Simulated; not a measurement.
The system is K2S.

```
K S
1.0
     0.00000    3.70694    3.70694
     3.70694    0.00000    3.70694
     3.70694    3.70694    0.00000
K S
2 1
Cartesian
  1.8535 1.8535 1.8535
  5.5604 5.5604 5.5604
  0.0000 0.0000 0.0000
```

The cell is a database's computed one.

Program: an electronic-structure code. Alike in all runs: task single point; level HSE06 form with a typed share of exact exchange; potentials or basis built-in PAW; no spin polarisation; cell as given; k mesh 3 × 3 × 3; cutoff (eV) 420; smearing fermi-dirac 0.05 eV; the mesh is coarse, so values aren't converged.

Q: Order these runs on this cell by their band gap on the k mesh, lowest first.
A. screening (1/Å) 0.15
B. screening (1/Å) 0.3
C. screening (1/Å) 0.6
D. screening (1/Å) 0.1
E. screening (1/Å) 0.4

A: C (2.73 eV), E (2.95 eV), B (3.12 eV), A (3.49 eV), D (3.65 eV).

Caveats: all runs use coarse meshes; odd divisions of the mesh miss points on the zone boundary, where band edges often lie, so the gap on the mesh can be too wide.

A k mesh can miss the band edges.

Cost: 5 timed runs behind this (inputs of 3 atoms) needed 6.7 to 7 s of wall time each (median 6.9 s), on 2 threads of Arm Neoverse V2. Launch command: `dft run input.yaml --threads 2 --pin off --max-ram 5632MiB --backend cpu --events-out ev --progress --plain --runs-dir out`. The hosts were shared, and the program was a development build.
